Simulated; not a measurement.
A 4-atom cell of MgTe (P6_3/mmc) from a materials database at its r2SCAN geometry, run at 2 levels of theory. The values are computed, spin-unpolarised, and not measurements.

The LDA input:
```yaml
crystal:
  lattice:
    - [4.2102841589, 0.0, 0.0]
    - [-2.1051420794, 3.6462130388, 0.0]
    - [0.0, 0.0, 6.8609101833]
  atoms:
    - { symbol: Mg, position: [0.0, 0.0, 0.5] }
    - { symbol: Mg, position: [0.0, 0.0, 0.0] }
    - { symbol: Te, position: [0.3333333333, 0.6666666667, 0.25] }
    - { symbol: Te, position: [0.6666666667, 0.3333333333, 0.75] }
kpoints:
  mp_grid: { grid: [12, 12, 4] }
  band_path:
    path:
      - [0.0, 0.0, 0.0]
      - [0.5, 0.0, 0.0]
      - [0.3333333333, 0.3333333333, 0.0]
      - [0.0, 0.0, 0.5]
      - [0.5, 0.0, 0.5]
      - [0.3333333333, 0.3333333333, 0.5]
    npoints: 1
hamiltonian:
  xc: lda
scf:
  occupations: { method: fixed }
  n_extra_bands: 5
output:
  forces: true
  stress: true
  eigenvalues: true
```

Main results, then, where recorded, the levels near the gap in eV from the Fermi energy (columns number the bands from 0), one row a point of the path (Γ, M, K, A, L, H):
```
Crystal: 4 atoms, lattice volume = 105.326 Å³
Symmetry: 24 space group operations
Space group: P63/mmc (ITA 194)
```
```
Basis set: ecut = 420 eV, 2021 PW (Γ)
k-points: 57 of 576
SCF converged after 6 iterations
Free energy (F): -17461.010475 eV
Fermi energy:    7.420380 eV
--- Stress (GPa, compression-positive) ---
       -2.482293       0.000000       0.000000
        0.000000      -2.482293       0.000000
        0.000000       0.000000      -2.547214
  P = ⅓ Tr σ = -2.5039 GPa (-25.039 kbar)
```
```tsv
band_22	band_23	band_24	band_25	band_26	band_27	band_28
-0.559	-0.141	-0.141	0.000	1.702	2.916	5.162
-2.873	-1.909	-1.861	-0.565	2.256	2.347	3.236
-2.803	-2.764	-2.158	-2.158	0.762	5.649	6.076
-0.341	-0.341	-0.341	-0.341	2.897	2.897	5.007
-1.481	-1.481	-1.326	-1.326	2.034	2.034	3.646
-3.587	-3.587	-0.694	-0.694	3.305	3.305	3.408
```

With LDA the valence top lies at Γ and the conduction bottom at K, 0.76 eV higher; the smallest vertical gap, at Γ, is 1.70 eV.

r2SCAN. Against the first input these blocks differ (the band path and keys that only write files left aside):
```yaml
hamiltonian:
  xc: r2scan
```

```
Basis set: ecut = 500 eV, 2719 PW (Γ)
k-points: 57 of 576
SCF converged after 7 iterations
Free energy (F): -17846.471348 eV
Fermi energy:    7.496881 eV
--- Stress (GPa, compression-positive) ---
       -0.048499       0.000000       0.000000
        0.000000      -0.048499       0.000000
        0.000000       0.000000       0.035170
  P = ⅓ Tr σ = -0.0206 GPa (-0.206 kbar)
```
```tsv
band_22	band_23	band_24	band_25	band_26	band_27	band_28
-0.594	-0.135	-0.135	0.000	2.719	3.570	5.649
-2.938	-1.911	-1.850	-0.601	2.773	2.927	3.883
-2.832	-2.832	-2.204	-2.204	1.398	6.351	6.668
-0.359	-0.359	-0.359	-0.359	3.629	3.629	5.543
-1.507	-1.507	-1.364	-1.364	2.689	2.689	4.112
-3.657	-3.657	-0.736	-0.736	3.973	3.973	4.002
```

With r2SCAN the valence top lies at Γ and the conduction bottom at K, 1.40 eV higher; the smallest vertical gap, at Γ, is 2.72 eV. The mean stress is close to zero (-0.02 GPa).

Totals of different functionals can't be compared.

Spin-orbit coupling is left out, which matters wherever the heavy atoms make up the band edges.

Timing: 5 timed runs behind this (inputs of 4 atoms) needed 4.5 to 14 s of wall time each (median 7.5 s), on 2 threads of Arm Neoverse V2. For example: LDA single point, 4.5 s; r2SCAN single point, 12 s; r2SCAN relaxation, 14 s. Launch command: `dft run input.yaml --threads 2 --pin off --max-ram 2211MiB --backend cpu --events-out ev --progress --plain --runs-dir out`. This isn't a like-for-like benchmark. The hosts were shared with other jobs. The program was a development build.
